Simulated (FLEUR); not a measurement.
# Lu (P6_3/mmc) in FLEUR: a series of runs, part 2 of 2

FLEUR MaX-R8.1 (later development tree).

## (3) Equation of state, PBEsol, 27.73 Å³/atom (volume scaled by 0.94)

Input file inp.xml:

```xml
<?xml version="1.0" encoding="UTF-8" standalone="no"?>
<fleurInput fleurInputVersion="0.39">
   <comment>
      Lu                                                                                                  
   </comment>
   <calculationSetup>
      <cutoffs Kmax="4.1" Gmax="12.7" GmaxXC="12.7" numbands="0"/>
      <scfLoop itmax="60" minDistance="0.00001" maxIterBroyd="15" imix="Anderson" alpha="0.05" precondParam="0.0" spinf="2.0" sdNocoIR="T"/>
      <coreElectrons ctail="T" frcor="F" kcrel="0" coretail_lmax="0"/>
      <xcFunctional name="PBEs" relativisticCorrections="F"/>
      <magnetism jspins="1"/>
      <soc l_soc="F" theta="0.0" phi="0.0" spav="F"/>
      <expertModes spex="0" secvar="F"/>
      <geometryOptimization l_f="F" forcealpha="1.0" forcemix="BFGS" epsdisp="0.00001" epsforce="0.00001"/>
      <ldaU l_linMix="F" mixParam="0.05" spinf="1.0"/>
   </calculationSetup>
   <cell>
      <bzIntegration valenceElectrons="50.0" mode="hist" fermiSmearingEnergy="0.00183747">
         <kPointListSelection listName="default-1"/>
         <!-- k-points included here -->
         <xi:include xmlns:xi="http://www.w3.org/2001/XInclude" href="kpts.xml"> </xi:include>
      </bzIntegration>
      <!-- symmetry operations included here -->
      <xi:include xmlns:xi="http://www.w3.org/2001/XInclude" href="sym.xml"> </xi:include>
      <bulkLattice scale="0.9795861087">
         <bravaisMatrix>
            <row-1>    6.6198995870862598     0.0000000000000000     0.0000000000000000</row-1>
            <row-2>   -3.3099497935431299     5.7330012129239813     0.0000000000000000</row-2>
            <row-3>    0.0000000000000000     0.0000000000000000    10.4896807450421399</row-3>
         </bravaisMatrix>
      </bulkLattice>
   </cell>
   <atomSpecies>
      <species name="Lutetium (Lu)" element="Lu" atomicNumber="71">
         <mtSphere radius="2.66" gridPoints="879" logIncrement="0.015"/>
         <atomicCutoffs lmax="11" lnonsphr="8"/>
         <electronConfig flipSpins="F">
            <coreConfig>(1s1/2) (2s1/2) (2p1/2) (2p3/2) (3s1/2) (3p1/2) (3p3/2) (4s1/2) (3d3/2) (3d5/2) (4p1/2) (4p3/2) (4d3/2) (4d5/2)</coreConfig>
            <valenceConfig>(5s1/2) (5p1/2) (5p3/2) (6s1/2) (4f5/2) (4f7/2) (5d3/2) (5d5/2)</valenceConfig>
            <stateOccupation state="(5d3/2)" spinUp="0.200000" spinDown="0.200000"/>
            <stateOccupation state="(5d5/2)" spinUp="0.300000" spinDown="0.300000"/>
         </electronConfig>
         <energyParameters s="6" p="6" d="5" f="4"/>
         <lo type="SCLO" l="0" n="5" eDeriv="0"/>
         <lo type="SCLO" l="1" n="5" eDeriv="0"/>
         <lo type="SCLO" l="2" n="5" eDeriv="2"/>
         <lo type="SCLO" l="3" n="4" eDeriv="2"/>
      </species>
   </atomSpecies>
   <atomGroups>
      <atomGroup species="Lutetium (Lu)">
         <relPos label="                   1">-1.000/3.000 1.000/3.000 -1.000/4.000</relPos>
         <relPos label="                   2">1.000/3.000 -1.000/3.000 1.000/4.000</relPos>
         <force calculate="T" relaxXYZ="TTT"/>
      </atomGroup>
   </atomGroups>
   <output dos="F" band="F" slice="F">
      <checks vchk="F" cdinf="F"/>
      <bandDOS minEnergy="-.5*Htr" maxEnergy="0.5*Htr" sigma="0.015" storeEVData="T"/>
      <vacuumDOS vacdos="F" integ="F" star="F" nstars="0" locx1="0.0" locy1="0.0" locx2="0.0" locy2="0.0" nstm="0" tworkf="0.0"/>
      <unfoldingBand unfoldBand="F" supercellX="1" supercellY="1" supercellZ="1"/>
      <plotting iplot="0" polar="F">
         <plot TwoD="T" vec1="  1.0  0.0  0.0" vec2="  0.0  1.0  0.0" vec3="  0.0  0.0  1.0" zero="  0.0  0.0  0.0" file="plot"/>
      </plotting>
      <chargeDensitySlicing numkpt="0" minEigenval="0.0" maxEigenval="0.0" nnne="0" pallst="F"/>
      <specialOutput eonly="F"/>
      <moessbauerParams electricFieldGradient="T" isomerShift="T" coreHyperfine="T" valenceHyperfine="T"/>
      <magneticCircularDichroism mcd="F" energyLo="-10.0" energyUp="0.0"/>
   </output>
  <!-- We include the file relax.xml here to enable relaxations (see documentation) -->
  <xi:include xmlns:xi="http://www.w3.org/2001/XInclude" href="relax.xml"> <xi:fallback/> </xi:include>
</fleurInput>
```

Potentials or basis: all-electron, FLAPW.

The run is started by

```bash
> inpgen -f crystal.txt -profile fastHighL
> # inp.xml edited to the form shown
> fleur_MPI
```

Output:

```text
Welcome to FLEUR        (www.flapw.de)
      MaX-Release 8.1          (www.max-centre.eu)

 ========== k-point set info ==========
 Selected k-point list: default-1
 k-point list type: mesh
 9 x 9 x 5
 Number of k points: 36

 ------------Calculation Setup---------------------------
 Number of MPI-tasks      :            1
 Number of PE/node        :            1
 Number of OMP-threads    :            1
 Most efficient MPI parallelization for:
           1           2           3           4           6           9          12          18          36
 Additional eigenvalue parallelization possible
 Number of basis functions:          508
 Approximate size of matrices (H+S) per k-point:         0.004 GB
 --------------------------------------------------------
 Iteration:     1   Distance:       7.54977470 me/bohr^3
 Iteration:     2   Distance:       6.54568664 me/bohr^3
 Iteration:     3   Distance:       3.81560549 me/bohr^3
 Iteration:     4   Distance:       1.32202491 me/bohr^3
 Iteration:     5   Distance:       1.11736607 me/bohr^3
 Iteration:     6   Distance:       0.39448645 me/bohr^3
 Iteration:     7   Distance:       0.36402958 me/bohr^3
 Iteration:     8   Distance:       0.01607403 me/bohr^3
 Iteration:     9   Distance:       0.00375948 me/bohr^3
 Iteration:    10   Distance:       0.00092420 me/bohr^3
 Iteration:    11   Distance:       0.00013101 me/bohr^3
 Iteration:    12   Distance:       0.00038190 me/bohr^3
 Iteration:    13   Distance:       0.00003808 me/bohr^3
 Iteration:    14   Distance:       0.00000416 me/bohr^3

 ********************************************************************
 Run finished successfully
 Stop message:
   all done
 ********************************************************************
```

out.xml (last iteration):

```text
<iteration numberForCurrentRun="   14" overallNumber="   14">
         <energyParameters units="Htr">
            <atomicEP atomType="1" spin="1" branch="6s" branchLowest="-1.73" branchHighest="1.88" value="0.2144817073"/>
            <atomicEP atomType="1" spin="1" branch="6p" branchLowest="-0.59" branchHighest="2.71" value="0.3468323687"/>
            <atomicEP atomType="1" spin="1" branch="5d" branchLowest="-6.54" branchHighest="0.89" value="0.3618327578"/>
            <atomicEP atomType="1" spin="1" branch="4f" branchLowest="-9.99" branchHighest="0.14" value="0.1583811283"/>
            <loAtomicEP atomType="1" spin="1" branch="5s" branchLowest="-17.31" branchHighest="-1.73" value="-1.7465706981"/>
            <loAtomicEP atomType="1" spin="1" branch="5p" branchLowest="-12.63" branchHighest="-0.59" value="-0.6853395619"/>
            <loAtomicEP atomType="1" spin="1" branch="5d" branchLowest="-6.54" branchHighest="0.89" value="0.3592972129"/>
            <loAtomicEP atomType="1" spin="1" branch="4f" branchLowest="-9.99" branchHighest="0.14" value="0.1397141626"/>
         </energyParameters>
         <eigenvalues>
            <eigenvaluesAt spin="1" ikpt="1" k_x="0.00000000" k_y="0.00000000" k_z="0.00000000">
                      -1.7478854164       -1.7463241532       -0.6820135218       -0.6632562659       -0.6632562659
                      -0.6598490876       -0.6598490876       -0.6588829558        0.0846841585        0.1323666465
                       0.1326122116        0.1329654748        0.1340737142        0.1340737142        0.1343824392
                       0.1343824392        0.1347783961        0.1347783961        0.1350574291        0.1361744448
                       0.1361744448        0.1369657646        0.1371257984        0.2178905575        0.3384061581
                       0.3935456919        0.3935456919        0.4043945575        0.4210230378        0.4210230378
                       0.4445791128        0.4445791128        0.5317153372        0.5317153372        0.6173338721
                       0.6917592731        0.7576256722        0.8048950791        0.8821190055
            </eigenvaluesAt>
            <eigenvaluesAt spin="1" ikpt="2" k_x="0.00000000" k_y="0.00000000" k_z="0.20000000">
                      -1.7477369184       -1.7464738166       -0.6799241030       -0.6629330215       -0.6629330215
                      -0.6612222141       -0.6601766171       -0.6601766171        0.0958920949        0.1320594379
                       0.1327333421        0.1331754810        0.1335641802        0.1335641802        0.1343016210
                       0.1343016210        0.1349468610        0.1351669597        0.1351669597        0.1364582878
                       0.1364582878        0.1369866358        0.1371122170        0.2051299051        0.3351350772
                       0.3887864198        0.3887864198        0.3931180550        0.4120105645        0.4120105645
[... 8 lines left out ...]
                       0.1365433579        0.1370243592        0.1370726644        0.1690744943        0.3431307552
                       0.3671671687        0.3873930102        0.3873930102        0.3964296156        0.3964296156
                       0.4970682648        0.4970682648        0.5277818384        0.5277818384        0.6780242129
                       0.7083459223        0.7380199998        0.8239500297        0.8239500297
            </eigenvaluesAt>
            <eigenvaluesAt spin="1" ikpt="4" k_x="0.00000000" k_y="0.11111111" k_z="0.00000000">
                      -1.7477511194       -1.7462734316       -0.6811627784       -0.6650298674       -0.6638470179
                      -0.6617127841       -0.6600977209       -0.6592733838        0.0961239369        0.1324624335
                       0.1329046428        0.1332444670        0.1338812664        0.1340892487        0.1342360050
                       0.1342990678        0.1348569709        0.1349036599        0.1352605119        0.1359451969
                       0.1360384439        0.1366525249        0.1368616002        0.2296635066        0.3296696924
                       0.3689927870        0.4047117966        0.4062908882        0.4223649636        0.4288060586
                       0.4317473343        0.4334051629        0.5406864767        0.5543675985        0.6204223666
                       0.7219214077        0.7748981385        0.8198209512        0.8327344273
            </eigenvaluesAt>
         </eigenvalues>
         <bandgap value="0.0148807996" units="eV"/>
         <sumValenceSingleParticleEnergies value="-9.7524253377" units="Htr"/>
         <FermiEnergy value="0.3114006689" units="Htr"/>
         <valenceDensity>
            <mtCharges spin="1">
               <mtCharge atomType="1" total="23.0138398" s="2.3136072" p="6.0229018" d="0.7474280" f="13.9290604"/>
            </mtCharges>
            <spinDependentCharge spin="1" total="50.0000000" interstitial="3.9723205" mtSpheres="46.0276795"/>
            <totalCharge value="50.0000000000"/>
         </valenceDensity>
         <coreStates atomType="     1" atomicNumber=" 71" spin="1" kinEnergy="  15756.3121758538" eigValSum="  -8903.7559392909" lostElectrons=" 0.000002">
            <state n="1" l="0" j="0.5" energy="-2319.8969633180" weight="1.0000000000"/>
            <state n="2" l="0" j="0.5" energy="-394.2664851913" weight="1.0000000000"/>
            <state n="2" l="1" j="0.5" energy="-376.2924828028" weight="1.0000000000"/>
            <state n="2" l="1" j="1.5" energy="-335.2445748656" weight="2.0000000000"/>
            <state n="3" l="0" j="0.5" energy="-88.9646841818" weight="1.0000000000"/>
            <state n="3" l="1" j="0.5" energy="-81.0175837255" weight="1.0000000000"/>
            <state n="3" l="1" j="1.5" energy="-72.2631731921" weight="2.0000000000"/>
            <state n="4" l="0" j="0.5" energy="-17.3099089931" weight="1.0000000000"/>
            <state n="3" l="2" j="1.5" energy="-58.7760517918" weight="2.0000000000"/>
            <state n="3" l="2" j="2.5" energy="-56.8642881691" weight="3.0000000000"/>
            <state n="4" l="1" j="0.5" energy="-14.0759191082" weight="1.0000000000"/>
            <state n="4" l="1" j="1.5" energy="-12.0805851945" weight="2.0000000000"/>
            <state n="4" l="2" j="1.5" energy="-6.7650455671" weight="2.0000000000"/>
            <state n="4" l="2" j="2.5" energy="-6.4007388650" weight="3.0000000000"/>
         </coreStates>
         <allElectronCharges>
            <spinDependentCharge spin="1" total="142.0000000" interstitial="3.9723241" mtSpheres="138.0276759"/>
            <totalCharge value="141.9999999982"/>
         </allElectronCharges>
         <moessbauerParams unitsHFF="kG" unitsIS="e/bohr^3" unitsEFG="Htr/bohr^2">
            <coreIsomerShift atomType="1" isTotal="1177920.48169">
               <shell n="1" l="0" isomerShift="991584.98368"/>
               <shell n="2" l="0" isomerShift="138220.41045"/>
               <shell n="2" l="1" isomerShift="7608.35711"/>
               <shell n="3" l="0" isomerShift="30686.08345"/>
               <shell n="3" l="1" isomerShift="1882.71191"/>
               <shell n="4" l="0" isomerShift="7490.46532"/>
               <shell n="3" l="2" isomerShift="0.00070"/>
               <shell n="4" l="1" isomerShift="447.46890"/>
               <shell n="4" l="2" isomerShift="0.00017"/>
            </coreIsomerShift>
            <isomerShift atomType="1" nucleusRadius="0.0001321" averageDensity="1179193.73199"/>
            <electricFieldGradient atomType="1" VXX="-0.34463" VYY="-0.34463" VZZ="0.68927" asymParam="0.00000">
            </electricFieldGradient>
         </moessbauerParams>
         <totalEnergy                                    value="   -29153.3824512467" units="Htr">
            <sumOfEigenvalues                            value="   -17817.2643039195">
               <coreElectrons value="-17807.5118785818"/>
               <valenceElectrons value="-9.7524253377"/>
            </sumOfEigenvalues>
            <densityCoulombPotentialIntegral value="-49532.4073771649"/>
            <densityEffectivePotentialIntegral value="-50316.7045698618"/>
            <chargeDenXCDenIntegral value="-595.5903634699"/>
            <FockExchangeEnergyValence value="0.0000000000"/>
            <FockExchangeEnergyCore value="0.0000000000"/>
            <atomTypeDependentContributions atomType="1">
               <electronNucleiInteractionDifferentMTs value="36220.5920357326"/>
               <MadelungTerm value="-70.4366294040"/>
            </atomTypeDependentContributions>
            <tkbTimesEntropy value="0.0010611449"/>
            <freeEnergy value="-29153.3835123916"/>
            <extrapolationTo0K value="-29153.3829818192"/>
         </totalEnergy>
         <densityConvergence units="me/bohr^3">
            <chargeDensity spin="1" distance="0.0000041644"/>
         </densityConvergence>
      </iteration>
```

It took 42 s on 1 thread of Arm Neoverse V1, shared host; peak memory 0.08 GiB.

Results:

| Quantity | Value |
| --- | --- |
| Free energy | -793303.9791 eV |
| Band gap on the k mesh | none (metal or under the smearing width) |
| Valence electrons inside the program's atomic spheres | Lu 23.01 (radii Lu 2.66 bohr) |

## (4) Equation of state, PBEsol, 28.32 Å³/atom (volume scaled by 0.96)

Changes to inp.xml since step 3:

```diff
@@ -24,3 +24,3 @@
       <xi:include xmlns:xi="http://www.w3.org/2001/XInclude" href="sym.xml"> </xi:include>
-      <bulkLattice scale="0.9795861087">
+      <bulkLattice scale="0.9864848297">
          <bravaisMatrix>
```

The run is started by

```bash
> inpgen -f crystal.txt -profile fastHighL
> # inp.xml edited to the form shown
> fleur_MPI
```

Run time: 44 s. Hardware: 1 thread of Arm Neoverse V1, shared host; peak memory 0.09 GiB.

The run converged. Its results:

| Item | Value |
| --- | --- |
| Free energy | -793303.9729 eV |
| Band gap on the k mesh | none (metal or under the smearing width) |
| Valence electrons inside the program's atomic spheres | Lu 22.99 (radii Lu 2.66 bohr) |

## (5) Equation of state, PBEsol, 29.50 Å³/atom

Changes to inp.xml since step 4:

```diff
@@ -24,3 +24,3 @@
       <xi:include xmlns:xi="http://www.w3.org/2001/XInclude" href="sym.xml"> </xi:include>
-      <bulkLattice scale="0.9864848297">
+      <bulkLattice scale="1.0000000000">
          <bravaisMatrix>
```

The run is started by

```bash
> inpgen -f crystal.txt -profile fastHighL
> # inp.xml edited to the form shown
> fleur_MPI
```

Wall time 47 s (1 thread of Arm Neoverse V1, shared host); peak memory 0.09 GiB.

Results (log left out):

```
Free energy                                           : -793303.9402 eV
Band gap on the k mesh                                : none (metal or under the smearing width)
Valence electrons inside the program's atomic spheres : Lu 22.95 (radii Lu 2.66 bohr)
```

## (6) Equation of state, PBEsol, 30.68 Å³/atom (volume scaled by 1.04)

Changes to inp.xml since step 5:

```diff
@@ -24,3 +24,3 @@
       <xi:include xmlns:xi="http://www.w3.org/2001/XInclude" href="sym.xml"> </xi:include>
-      <bulkLattice scale="1.0000000000">
+      <bulkLattice scale="1.0131594038">
          <bravaisMatrix>
```

Potentials or basis: all-electron, FLAPW.

The run is started by

```bash
> inpgen -f crystal.txt -profile fastHighL
> # inp.xml edited to the form shown
> fleur_MPI
```

Run time: 50 s. Hardware: 1 thread of Arm Neoverse V1, shared host; peak memory 0.09 GiB.

It converged, with:

```yaml
Free_energy: -793303.8847 eV
Band_gap_on_the_k_mesh: none (metal or under the smearing width)
Valence_electrons_inside_the_program's_atomic_spheres: Lu 22.91 (radii Lu 2.66 bohr)
```

## (7) Equation of state, PBEsol, 31.27 Å³/atom (volume scaled by 1.06)

Changes to inp.xml since step 6:

```diff
@@ -24,3 +24,3 @@
       <xi:include xmlns:xi="http://www.w3.org/2001/XInclude" href="sym.xml"> </xi:include>
-      <bulkLattice scale="1.0131594038">
+      <bulkLattice scale="1.0196128224">
          <bravaisMatrix>
```

The run is started by

```bash
> inpgen -f crystal.txt -profile fastHighL
> # inp.xml edited to the form shown
> fleur_MPI
```

Wall time 51 s (1 thread of Arm Neoverse V1, shared host); peak memory 0.09 GiB.

It converged, with:

```yaml
Free_energy: -793303.8494 eV
Band_gap_on_the_k_mesh: none (metal or under the smearing width)
Valence_electrons_inside_the_program's_atomic_spheres: Lu 22.90 (radii Lu 2.66 bohr)
```

## (8) Equation of state, PBEsol

Potentials or basis: all-electron, FLAPW.

No new run: the results of the series are fitted here.

What came out:

```yaml
Equilibrium_volume: "27.53 Å³/atom (rough: see the caveat)"
Bulk_modulus_at_fixed_shape_and_positions: 49 GPa (rough)
```

Energy against volume, from the lowest point:
| volume (Å³/atom) | energy (meV/atom) |
| --- | --- |
| 27.727 | 0.00 |
| 28.317 | 3.12 |
| 29.496 | 19.46 |
| 30.676 | 47.24 |
| 31.266 | 64.86 |

Caveat: the minimum lies near or beyond the end of the volumes run; the cell was scaled at fixed shape and fractional positions, which overstates the stiffness of a crystal with free parameters, most of all of layers and chains. The run has no spin-orbit coupling, so splittings on Lu are missing.
